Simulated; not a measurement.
# B₂W: what changed settings do

The reference input for the program (plane-wave DFT with PAW):

```yaml
crystal:
  lattice:
    - [3.0223864087, 0.0, 0.0]
    - [-1.5111932044, 2.61746341, 0.0]
    - [0.0, 0.0, 3.382029]
  atoms:
    - { symbol: B, position: [0.33333333, 0.66666667, 0.5] }
    - { symbol: B, position: [0.66666667, 0.33333333, 0.5] }
    - { symbol: W, position: [0.0, 0.0, 0.0] }
basis:
  ecutwfc: 420
kpoints:
  mp_grid: { grid: [6, 6, 4] }
hamiltonian:
  xc: pbe
scf:
  occupations: { method: gaussian, width: 0.1 }
output:
  forces: true
  stress: true
  eigenvalues: true
```

Command:

```bash
dft run input.yaml --threads 1 --pin off --max-ram 1331MiB --backend cpu --events-out ev --progress --plain --runs-dir out
```

The run converges in 6 SCF iterations on 21 irreducible k-points: pressure -1.80 GPa, no gap.

These settings were drawn at random to show what each does; none of the numbers is a converged property of the crystal. Each trial's input is given as a difference from the reference's; energies are extrapolated to zero smearing where there is one, and pressure is positive in compression.

Trial 1:

```diff
 basis:
-  ecutwfc: 420
+  ecutwfc: "22 Ha"
 scf:
+  algorithm: direct_min
+  max_iter: 59
 output:
+  efg: {}
```

The run converges in 5 SCF iterations on 21 irreducible k-points: energy 1.39 meV per atom below the reference, pressure -1.81 GPa, no gap. It warns that field gradients leave spin–orbit coupling out.

Trial 2:

```diff
 crystal:
   atoms:
-    - { symbol: B, position: [0.66666667, 0.33333333, 0.5] }
 basis:
-  ecutwfc: 420
+  ecutwfc: 400
 kpoints:
+  mesh: [4, 4, 4]
 hamiltonian:
+  hubbard: { sites: [{ species: W, l: d, u_eff: 5.5 }], projectors: atomic }
 scf:
+  max_iter: 80
+  convergence: { dr2_threshold: "1e-11 eV" }
```

The program refuses the input:

```text
Error: YAML parse error: error: line 13 column 3: unknown field `mesh`, expected one of mp_grid, list, band_path, initial_grid, further_shifts
```

Next try, without the unknown key:

```diff
 kpoints:
-  mesh: [4, 4, 4]
```

The run converges in 11 SCF iterations on 21 irreducible k-points: pressure -41.33 GPa, no gap. It warns that the cutoff lies under the recommended one, 420 eV for these potentials; that the count of filled bands differs between k-points. Under a U the state reached may not be the lowest.

Trial 3 (one atom moved):

```diff
 crystal:
   atoms:
-    - { symbol: B, position: [0.66666667, 0.33333333, 0.5] }
+    - { symbol: B, position: [0.6666666667, 0.3333333333, 0.6478402462] }
 kpoints:
-  mp_grid: { grid: [6, 6, 4] }
+  mp_grid: { grid: [3, 1, 1] }
 scf:
+  lower_state_search: "off"
+  max_iter: 20
```

The run converges in 9 SCF iterations on 2 irreducible k-points: energy 1.66 eV per atom above the reference, pressure 28.64 GPa, largest force 3.979 eV/Å, no gap. It warns that the mesh lowers the symmetry.

Trial 4:

```diff
 kpoints:
-  mp_grid: { grid: [6, 6, 4] }
+  mp_grid: { grid: [1, 5, 5] }
 hamiltonian:
-  xc: pbe
+  xc: blyp
+  dispersion: d3bj
 scf:
-  occupations: { method: gaussian, width: 0.1 }
+  occupations: { method: tetrahedron_uncorrected }
+  n_extra_bands: 5
```

The run converges in 7 SCF iterations on 9 irreducible k-points: pressure 5.64 GPa, largest force 1.304 eV/Å, no gap. It warns that the printed bands weren't solved further after the SCF; that the mesh lowers the symmetry. Forces of BLYP on these PAW sets can be off by 10 %.

Trial 5 (volume scaled):

```diff
 crystal:
   lattice:
-    - [3.0223864087, 0.0, 0.0]
-    - [-1.5111932044, 2.61746341, 0.0]
-    - [0.0, 0.0, 3.382029]
+    - [3.1199493909, 0.0, 0.0]
+    - [-1.5599746955, 2.7019554311, 0.0]
+    - [0.0, 0.0, 3.4912012866]
 basis:
+  xc_grid: 3
 kpoints:
-  mp_grid: { grid: [6, 6, 4] }
+  mp_grid: { grid: [6, 2, 2], shift: [0, 0, 0.5] }
 scf:
-  occupations: { method: gaussian, width: 0.1 }
+  occupations: { method: tetrahedron }
```

The run converges in 8 SCF iterations on 6 irreducible k-points: energy 205 meV per atom above the reference, pressure -24.12 GPa, largest force 0.834 eV/Å, no gap. It warns that the printed bands weren't solved further after the SCF; that the mesh lowers the symmetry; that forces and stress under tetrahedra may miss the energy's slope.

Trial 6:

```diff
 hamiltonian:
-  xc: pbe
+  xc: lda
 scf:
-  occupations: { method: gaussian, width: 0.1 }
+  occupations: { method: tetrahedron_uncorrected }
+  n_extra_bands: 12
+  max_iter: 77
+magnetization:
+  spin_polarized: true
+  initial_magnetization: 24
```

The run converges in 16 SCF iterations on 21 irreducible k-points: pressure -11.54 GPa, no gap, cell moment 0.00 μB. It warns that the printed bands weren't solved further after the SCF; that the starting moments were lost.

Trial 7 (origin moved):

```diff
 crystal:
   atoms:
-    - { symbol: B, position: [0.33333333, 0.66666667, 0.5] }
-    - { symbol: B, position: [0.66666667, 0.33333333, 0.5] }
-    - { symbol: W, position: [0.0, 0.0, 0.0] }
+    - { symbol: B, position: [1.1863333333, 1.0866666667, 0.586] }
+    - { symbol: B, position: [1.5196666667, 0.7533333333, 0.586] }
+    - { symbol: W, position: [0.853, 0.42, 0.086] }
 kpoints:
-  mp_grid: { grid: [6, 6, 4] }
+  mp_grid: { grid: [9, 9, 6], shift: [0.97, 0.92, 0.21] }
```

The run converges in 6 SCF iterations on 486 irreducible k-points: energy 2.85 meV per atom below the reference, pressure -1.96 GPa, largest force 0.004 eV/Å, no gap. It warns that the mesh lowers the symmetry.

Trial 8:

```diff
 kpoints:
-  mp_grid: { grid: [6, 6, 4] }
+  mp_grid: { grid: [4, 5, 5] }
 hamiltonian:
-  xc: pbe
+  xc: pbesol
+  hubbard: { sites: [{ species: W, l: d, u_eff: 2.7 }] }
```

The run converges in 9 SCF iterations on 33 irreducible k-points: pressure -8.50 GPa, largest force 0.099 eV/Å, no gap. It warns that the count of filled bands differs between k-points; that the mesh lowers the symmetry.

Trial 9:

```diff
 scf:
-  occupations: { method: gaussian, width: 0.1 }
+  occupations: { method: methfessel_paxton, width: 0.13 }
```

The run converges in 5 SCF iterations on 21 irreducible k-points: energy 0.26 meV per atom above the reference, pressure -1.80 GPa, no gap.

Trial 10 (volume scaled):

```diff
 crystal:
   lattice:
-    - [3.0223864087, 0.0, 0.0]
-    - [-1.5111932044, 2.61746341, 0.0]
-    - [0.0, 0.0, 3.382029]
+    - [3.3730407479, 0.0, 0.0]
+    - [-1.686520374, 2.9211389757, 0.0]
+    - [0.0, 0.0, 3.7744087237]
 basis:
+  ecutrho_ratio: 5
 kpoints:
-  mp_grid: { grid: [6, 6, 4] }
+  mp_grid: { kspacing: 0.74 }
 scf:
-  occupations: { method: gaussian, width: 0.1 }
+  occupations: { method: methfessel_paxton }
+  n_extra_bands: 20
+  convergence: { dr2_threshold: "1e-6 eV" }
```

The run converges in 6 SCF iterations on 6 irreducible k-points: energy 933 meV per atom above the reference, pressure -51.86 GPa, no gap. It warns that the SCF threshold is loose for the forces; that the SCF threshold is loose for the stress.

Wall-clock times, where recorded: BLYP+D3(BJ) single point (3 atoms), 1.5 s; PBE single point (7 runs, 3 atoms), 1.3 to 22 s each; PBE+U single point (2 atoms), 2.4 s; LDA single point (3 atoms), 5.6 s; PBEsol+U single point (3 atoms), 6.1 s. They ran on one thread (processor not recorded). Each time covers all that its run computed. The program was a development build.
